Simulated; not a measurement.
The system is MgTe.

```
CELL_PARAMETERS angstrom
0.00000 2.97240 2.97240
2.97240 0.00000 2.97240
2.97240 2.97240 0.00000
ATOMIC_POSITIONS crystal
Te 0.50000 0.50000 0.50000
Mg 0.00000 0.00000 0.00000
```

The cell comes from a database or a generator and needn't be the stable form of this composition.

Base run:

```yaml
Program: an electronic-structure code
Functional: r2SCAN
Potentials_or_basis: built-in PAW
Cutoff: "500 eV (not typed: the program's choice for these potentials)"
k_mesh: 8 × 8 × 8
Occupations: fermi-dirac, width 0.05 eV
Spin: no spin polarisation
```

Its results: band gap on the k mesh 1.00 eV, indirect (least direct gap 2.86 eV); pressure 0.1 GPa.

Problem. The run is repeated on the same cell with these changes: functional from r2SCAN to PBE0; cutoff from 500 eV (not typed: the program's choice for these potentials) to 420 eV (not typed: the program's choice for these potentials); k mesh from 8 × 8 × 8 to 4 × 4 × 4. What comes out?

Solution. Band gap on the k mesh 1.75 eV, indirect (least direct gap 3.75 eV); pressure 0.1 GPa.

Several settings changed at once, so the effect can't be laid on one alone.

Caveats: some runs use coarse meshes; spin-orbit coupling is left out, which moves the levels of the heavy elements; the PAW data sets come from PBE, with cores solved anew for the run's functional, which leaves a small shift of forces and pressure; the thresholds are loose for stress (some runs).

Wall times with 2 atoms in the input: r2SCAN band structure, 9.8 s; PBE0 band structure, 2.4 min. They ran on 2 threads of Intel Xeon Platinum 8375C (Ice Lake). Launch command: `dft run input.yaml --threads 2 --pin off --max-ram 5632MiB --backend cpu --events-out ev --progress --plain --runs-dir out`. This isn't a like-for-like benchmark. The hosts were shared with other jobs. The program was a development build.
